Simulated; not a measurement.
## Structure relaxation of Fe₃S₄

All numbers below come from DFT PBE, scalar-relativistic, plane waves, PAW. Cutoff 420 eV, Γ-centred k mesh, Gaussian smearing, collinear spin, first started from parallel moments.

The start is a database structure of Fe₃S₄, space group Fd-3m (No. 227).

```xyz
14
Lattice="0.0000 4.9380 4.9380 4.9380 0.0000 4.9380 4.9380 4.9380 0.0000" Properties=species:S:1:pos:R:3 pbc="T T T"
Fe    7.4070    7.4070    7.4070
Fe    4.9380    4.9380    4.9380
Fe    1.2345    1.2345    1.2345
Fe    1.2345    3.7035    3.7035
Fe    3.7035    3.7035    1.2345
Fe    3.7035    1.2345    3.7035
S     8.6464    8.6464    8.6464
S     3.6986    6.1774    6.1774
S     6.1676    6.1676    8.6464
S     6.1774    3.6986    6.1774
S     8.6464    6.1676    6.1676
S     3.6986    3.6986    3.6986
S     6.1676    8.6464    6.1676
S     6.1774    6.1774    3.6986
```

Steps on the 4×4×4 mesh (14 atoms). 7 of 7 steps are shown, and the free energy counts from the last. Trial steps that were taken back and renewals of the plane-wave basis can be among the rows.

```csv
step,ΔF (meV/atom),V (Å³/atom),P (GPa),largest force component (eV/Å)
1,48.2,17.20,-4.20,0.526
2,20.0,16.57,-2.80,0.230
3,2.4,15.55,-1.65,0.076
4,11.3,14.38,5.09,0.196
5,-0.2,15.25,-0.62,0.021
6,-0.5,15.09,0.17,0.012
7,0.0,15.09,0.18,0.012
```

A final relaxation ran on a 8×8×8 mesh. The relaxed crystal, Fd-3m (No. 227):

```
Fe S
1.0
     0.00000    4.73498    4.73498
     4.73498    0.00000    4.73498
     4.73498    4.73498    0.00000
Fe S
6 8
Direct
  0.75000 0.75000 0.75000
  0.50000 0.50000 0.50000
  0.12500 0.12500 0.12500
  0.62500 0.12500 0.12500
  0.12500 0.12500 0.62500
  0.12500 0.62500 0.12500
  0.88008 0.88008 0.88008
  0.89024 0.36992 0.36992
  0.88008 0.88008 0.35976
  0.36992 0.89024 0.36992
  0.35976 0.88008 0.88008
  0.36992 0.36992 0.36992
  0.88008 0.35976 0.88008
  0.36992 0.36992 0.89024
```

```yaml
Volume_per_atom: 15.17 Å³
Density: 4.63 g/cm³
Energy_over_the_elements: -0.39 eV/atom
Gap_on_the_8×8×8_mesh: 0 eV (a metal)
Net_moment_per_atom: 0.28 μB
Largest_site_moment: 1.87 μB
```

Energies over the elements count from the elements' standard structures at the same level, with no empirical corrections.

The final run used a 8×8×8 mesh on its 14-atom cell and 0.10 eV smearing. The k mesh leaves about 4 meV/atom of noise in metals.

Symmetry constrained the relaxation, so the result can be a saddle point.

Cost: 3 runs of about 18 core-minutes in all, on Arm Neoverse V2 (shared hosts).